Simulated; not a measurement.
**BaAlSi: what the smearing entropy tells about the Fermi level**

These are results of an electronic-structure code, DFT PBE, scalar-relativistic, plane waves, PAW, not measurements.

```
Ba Al Si
1.0
     4.30761    0.00000    0.00000
    -2.15381    3.73050    0.00000
     0.00000    0.00000    5.22585
Ba Al Si
1 1 1
Direct
  0.00000 0.00000 0.00000
  0.66667 0.33333 0.50000
  0.33333 0.66667 0.50000
```

```
plane-wave cutoff : 420 eV
Γ-centred k-mesh  : 12×12×8
spin treatment    : unpolarised
```

The same metal under several smearings of width σ, on one mesh. F is the free energy, TS the smearing's entropy term for the cell of 3 atoms, and E = F + TS. Gaussian occupations are ½ erfc[(ε − μ)/σ], and N counts both spins. Spin–orbit coupling is left out, which shifts the bands of heavy elements.

```tsv
rule	σ (eV)	F − F(narrowest) (meV/atom)	TS (meV/cell)
Fermi–Dirac	0.01	0.000	0.321
Fermi–Dirac	0.05	-1.743	12.424
Fermi–Dirac	0.2	-33.836	193.657
Fermi–Dirac	0.5	-196.878	1195.373
Gaussian	0.05	-0.148	1.291
Gaussian	0.1	-0.921	6.878
Gaussian	0.5	-32.832	188.372
```

Question: For a density of states N (both spins) that is flat over the smeared range, TS = Nσ²/2 (Gaussian) and (π²/3)Nσ² (Fermi–Dirac). What N does each run give?

Answer:
```csv
rule,σ (eV),N (states/eV a cell)
Fermi–Dirac,0.01,0.98
Fermi–Dirac,0.05,1.51
Fermi–Dirac,0.2,1.47
Fermi–Dirac,0.5,1.45
Gaussian,0.05,1.03
Gaussian,0.1,1.38
Gaussian,0.5,1.51
```

Equal entropy needs σ_Gauss = π√(2/3) σ_FD = 2.57 σ_FD, so a Fermi–Dirac width acts like a Gaussian one 2.57 times as large. At moderate widths N lies between 1.03 and 1.51. The drift shows structure in the density of states within the smeared window (a rise with width points to a dip at the Fermi level, a fall to a peak or a steep flank), or a mesh too coarse for the narrower widths. At the narrowest widths only the few mesh levels within σ of μ count, so N can scatter there.

Question: To second order F = E0 − TS/2 and E = E0 + TS/2. How well does E0 = (E + F)/2 undo the smearing?

Answer:
| rule | σ (eV) | F − E0(narrowest) (meV/atom) | (E + F)/2 − E0(narrowest) (meV/atom) |
| --- | --- | --- | --- |
| Fermi–Dirac | 0.01 | -0.05 | 0.00 |
| Fermi–Dirac | 0.05 | -1.80 | 0.27 |
| Fermi–Dirac | 0.2 | -33.89 | -1.61 |
| Fermi–Dirac | 0.5 | -196.93 | 2.30 |
| Gaussian | 0.05 | -0.20 | 0.01 |
| Gaussian | 0.1 | -0.97 | 0.17 |
| Gaussian | 0.5 | -32.89 | -1.49 |

At Fermi–Dirac 0.05 eV the free energy is off by -1.80 meV/atom and the mean by 0.27. What remains is of order σ⁴ plus the mesh error of the narrowest run, which is no exact reference. Forces and stress are derivatives of F, not of E0, so they keep the σ² error.

Timing: 7 timed runs behind this (PBE single point; inputs of 3 atoms) took 5.4 to 7.8 s of wall time each (median 5.5 s), on 2 threads (processor not recorded). The program was a development build.
